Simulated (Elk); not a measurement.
The cell is the one relaxed in the Materials Project (mp-1001913), not relaxed further here; entries there can be hypothetical.

A run on HoBi: DFT, PBE, all-electron APW+lo, Dirac cores, scalar-relativistic bands (Elk 11.2.3 with local patches). The input:

```
tasks
  0
  31
  41
  51
  71

xctype
  20

rgkmax
  8.0

gmaxvr
  16.0

lmaxapw
  10

lmaxo
  7

lmaxi
  3

nrmtscf
  2.0

nempty
  8

epspot
  1e-06

epsengy
  1e-05

maxscl
  120

hmaxvr
  6.0

lradstp
  4

swidth
  0.002

reducebf
  0.5

spinpol
  .true.

tforce
  .true.

tshift
  .false.

sppath
  './'

avec
  7.33784811590 0.00000000000 0.00000000000
  0.00000000000 7.33784811590 0.00000000000
  0.00000000000 0.00000000000 7.33784811590

atoms
  2
  'Ho.in'
  1
  0.000000000000 0.000000000000 0.000000000000   0.000 0.000 -0.500
  'Bi.in'
  1
  0.500000000000 0.500000000000 0.500000000000   0.000 0.000 0.000

ngridk
  8 8 8

plot1d
  2 60
  0.5000000000 0.5000000000 0.5000000000
  0.0000000000 0.0000000000 0.0000000000
```

Sphere radii set in the species files: Bi 2.80, Ho 2.80 bohr.

Total energy and RMS change of the potential by loop (first and last loops):

```json
{"loop": "1", "E (Ha)": "-34204.538428", "RMS ΔV (Ha)": "–"}
{"loop": "2", "E (Ha)": "-34205.740331", "RMS ΔV (Ha)": "3.11e+00"}
{"loop": "3", "E (Ha)": "-34193.218094", "RMS ΔV (Ha)": "3.03e+00"}
{"loop": "4", "E (Ha)": "-34257.452785", "RMS ΔV (Ha)": "2.43e+00"}
{"loop": "5", "E (Ha)": "-34118.192690", "RMS ΔV (Ha)": "5.52e+00"}
{"loop": "113", "E (Ha)": "-34086.018063", "RMS ΔV (Ha)": "5.24e+00"}
{"loop": "114", "E (Ha)": "-34251.651198", "RMS ΔV (Ha)": "3.81e+00"}
{"loop": "115", "E (Ha)": "-34251.745600", "RMS ΔV (Ha)": "2.29e+00"}
{"loop": "116", "E (Ha)": "-34086.026026", "RMS ΔV (Ha)": "5.24e+00"}
{"loop": "117", "E (Ha)": "-34251.646674", "RMS ΔV (Ha)": "3.81e+00"}
{"loop": "118", "E (Ha)": "-34251.742300", "RMS ΔV (Ha)": "2.29e+00"}
{"loop": "119", "E (Ha)": "-34086.033121", "RMS ΔV (Ha)": "5.24e+00"}
{"loop": "120", "E (Ha)": "-34251.642637", "RMS ΔV (Ha)": "–"}
```

Q: Did this run give a result to trust?

A: No. The loop stopped after 120 iterations without meeting its targets.

The Elk run behind this (2 atoms in its input) lasted 14 min of wall time on one thread (processor not recorded).
